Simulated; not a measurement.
Runs of the program on EuS. Symmetry: Fm-3m, No. 225, cubic system. Conventional cell: a = 5.957 Å, b = 5.957 Å, c = 5.957 Å, α = 90.00°, β = 90.00°, γ = 90.00°. Around Eu (site symmetry m-3m) lie 6 S at 2.98 Å. S (site symmetry m-3m) has 6 Eu at 2.98 Å as nearest neighbours.

```csv
task,level,spin,cell,k mesh,points for each segment of the path,mesh quality,gap on the mesh (eV),pressure (GPa),moment (μB),relaxed volume (Å³/atom)
relaxation of cell and atoms,LDA,"collinear, ferromagnetic start",relaxed,8 × 8 × 8,-,not flagged,-,0.0,6.87,(b)
relaxation of cell and atoms,PBE,"collinear, ferromagnetic start",relaxed,8 × 8 × 8,-,not flagged,-,0.0,6.97,25.03
relaxation of cell and atoms,PBE0,"collinear, ferromagnetic start",relaxed,4 × 4 × 4,-,coarse,1.46,0.0,7.00,26.69
band structure,PBE,"collinear, ferromagnetic start",as given,8 × 8 × 8,14,not flagged,none,-2.5,(d),-
band structure,LDA,"collinear, ferromagnetic start",as given,8 × 8 × 8,14,not flagged,none,-7.4,6.96,-
band structure,PBE0,"collinear, ferromagnetic start",as given,4 × 4 × 4,4,coarse,(c),0.5,7.00,-
band structure,HSEsol,"collinear, ferromagnetic start",as given,4 × 4 × 4,4,coarse,0.60,-1.5,7.00,-
single point,PBE0,"non-collinear, ferromagnetic start, SOC",as given,4 × 4 × 4,-,coarse,1.15,(a),-,-
```

Alike in all rows: potentials or basis built-in PAW; cutoff (eV) 420; smearing fermi-dirac 0.05 eV.

Q: Estimate the missing entries.

A: (a) 0.4; (b) 22.61; (c) 1.40; (d) 6.98.

Caveats: some runs use coarse meshes; spin-orbit coupling is left out, which moves the levels of the heavy elements (some runs); a cell with one magnetic atom can't hold antiferromagnetic order, which such compounds often take (some runs); the PAW data sets come from PBE, with cores solved anew for the run's functional, which leaves a small shift of forces and pressure (some runs); without U or exact exchange the f levels are misplaced, which can close gaps and shift moments and volumes (some runs); the magnetic or orbital state may not be the lowest (some runs); the plane-wave basis is chosen anew once the cell has moved, so the energies of steps on either side of that aren't comparable (some runs); the thresholds are loose for stress (some runs).

A k mesh can miss the band edges, and rows without SOC leave out spin-orbit coupling on Eu.

A gap of «none» marks a metal or a gap under the smearing width.

Cost: 8 timed runs behind this (inputs of 2 atoms) took 4.8 s to 3.6 min of wall time each (median 42 s), on 2 threads of various Arm Neoverse and Intel Xeon processors. Of these: LDA band structure, 4.8 s; PBE band structure, 5.3 s; PBE cell relaxation, 9.4 s; PBE0 cell relaxation, 75 s; PBE0 single point with spin-orbit coupling, 2.9 min; PBE0 band structure, 3.6 min. Launch command: `dft run input.yaml --threads 2 --pin off --max-ram 5632MiB --backend cpu --events-out ev --progress --plain --runs-dir out`. The times give a sense of scale, and aren't a controlled comparison. The hosts were shared, and the program was a development build.
